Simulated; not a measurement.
**Calculated with an electronic-structure code: InGaO3, single run**

The input file (plane waves):

```yaml
crystal:
  lattice:
    - [1.640512, 2.841446, 0.0]
    - [-1.640512, 2.841446, 0.0]
    - [0.0, 0.0, 11.933611]
  atoms:
    - { symbol: O, position: [0.3333, 0.3334, 0.0861] }
    - { symbol: O, position: [0.6666, 0.6667, 0.5861] }
    - { symbol: O, position: [0.3333, 0.3334, 0.4139] }
    - { symbol: O, position: [0.6667, 0.6667, 0.9139] }
    - { symbol: O, position: [0.0, 0.0, 0.25] }
    - { symbol: O, position: [0.0, 0.0, 0.75] }
    - { symbol: Ga, position: [0.3333, 0.3334, 0.25] }
    - { symbol: Ga, position: [0.6666, 0.6667, 0.75] }
    - { symbol: In, position: [0.0, 0.0, 0.0] }
    - { symbol: In, position: [0.0, 0.0, 0.5] }
  symmetry: { tolerance: 0.0003 }
kpoints:
  mp_grid: { grid: [6, 6, 2], shift: [0, 0, 0] }
magnetization:
  spin_polarized: false
scf:
  occupations: { method: fermi_dirac }
  lower_state_search: standard
  eigensolver: { kind: davidson }
hamiltonian:
  pseudopotentials: { kind: paw }
  xc: pbe
basis:
  ecutwfc: 420
output:
  forces: true
  stress: true
  eigenvalues: true
```

Launch command:

```bash
dft run input.yaml --threads 1 --pin off --max-ram 2560MiB --backend cpu --events-out ev --progress --plain --runs-dir out
```

Origin of the cell: a database entry, scaled a little.

The smearing width isn't typed, so it takes its default of 0.1 eV.

Output (shortened):

```
Warning: the atoms were moved onto the symmetric positions of the space group found under crystal.symmetry.tolerance 3.0e-4 (fractional; no operation is sought that the atoms, as they stand i […]
Pseudopotentials: kind: paw
Pseudopotential: O, paw, valence charge 6, recommended cutoff 420 eV (normal), O.paw
Pseudopotential: Ga, paw, valence charge 13, recommended cutoff 420 eV (normal), Ga.paw
Pseudopotential: In, paw, valence charge 13, recommended cutoff 420 eV (normal), In.paw
Functional definition: PBE
  exchange = pbe_x(kappa = kappa, mu = beta*pi^2/3)
  correlation = pbe_c(beta = beta)
Crystal: 10 atoms, lattice volume = 111.255 Å³
Basis set: ecut = 420 eV, 2199 PW (Γ), exchange–correlation on 48×48×160 points (8 copies of the dense FFT grid, shifted against one another)
Bands: 54, of which v1, the nominal top of the filled ones, is band 44 counted from 1 (43 counted from 0)
Symmetry: 24 space group operations
[… 8 lines left out …]
Initial density: superposition of atomic densities (neutral atoms: chi_scale 0, normalization atom), corrected by the library's trained network
Functional: x = pbe(κ = 0.804, μ = 0.219515), c = pbe(β = 0.066725)
SCF iter   1: F=—  HF=-22168.028420 eV  Δρ=1.53e-3  dr2=3.70e-3
SCF iter   2: F=—  HF=-22168.031995 eV  Δρ=7.66e-4  dr2=8.69e-4  defer=4
SCF iter   3: F=—  HF=-22168.032232 eV  Δρ=2.92e-4  dr2=1.43e-4
SCF iter   4: F=—  HF=-22168.032217 eV  Δρ=8.54e-5  dr2=1.16e-5
SCF iter   5: F=—  HF=-22168.032196 eV  Δρ=3.96e-5  dr2=1.78e-6
SCF iter   6: F=—  HF=-22168.032197 eV  Δρ=2.91e-5  dr2=6.79e-7
SCF iter   7: F=-22168.032197 eV  HF=-22168.032197 eV  Δρ=5.10e-6  dr2=2.36e-8
SCF 1 converged in 7 iterations: F = -22168.032197 eV  dr2 = 2.36e-8
SCF converged after 7 iterations
Free energy (F): -22168.032197 eV
Harris-Foulkes:  -22168.032197 eV  (|F-HF|=3.42e-8)
Internal energy: -22168.032174 eV  (E = F + TS)
E sigma→0 (E₀):  -22168.032185 eV
Entropy (-TS):   -0.000022 eV (-0.002 meV/atom)
Fermi energy:    10.488615 eV
--- Per-component energies (eV) ---
  E_band       = 32.716308
  E_kinetic    = 1786.969134
  E_local      = -7303.221319  (includes V_loc(G=0)·N_el)
  E_nonlocal   = 1899.856294
  E_hartree    = 3111.383452
  E_xc         = -1007.907663
  E_vxc        = -876.946921  (∫ρ·V_xc dr)
  E_paw        = -13269.785190  (= ΣΔE_a)
  E_vpaw       = -1696.728613  (= ΣTr[D̂ρ^β])
  E_aug_tail   = 0.014714  (compensation charges beyond the density's cutoff)
  E_ewald      = -7385.341596
  E_smearing   = -0.000022  (= −TS)
  Σ components = -22168.032197   (vs F -22168.032197, Δ=0.00e0)
--- Forces (eV/Å), atoms counted from 1 ---
  atom   1  O     -0.000000    -0.000000     0.487012
  atom   2  O      0.000000    -0.000000     0.487012
  atom   3  O     -0.000000     0.000000    -0.487012
  atom   4  O     -0.000000     0.000000    -0.487012
  atom   5  O     -0.000000     0.000000    -0.000000
  atom   6  O      0.000000     0.000000     0.000000
  atom   7  Ga    -0.000000    -0.000000     0.000000
  atom   8  Ga     0.000000     0.000000    -0.000000
  atom   9  In     0.000000    -0.000000     0.000000
  atom  10  In     0.000000    -0.000000     0.000000
  max |Σ_I F_I| component: 1.11e-16 eV/Å
--- Stress (GPa, compression-positive) ---
       15.860866      -0.000000      -0.000000
       -0.000000      15.860866      -0.000000
       -0.000000       0.000000      12.919038
  P = ⅓ Tr σ = 14.8803 GPa (148.803 kbar)
```

It ran for 9 s of wall time on 1 CPU thread(s) of a shared host, from the program's own first density.
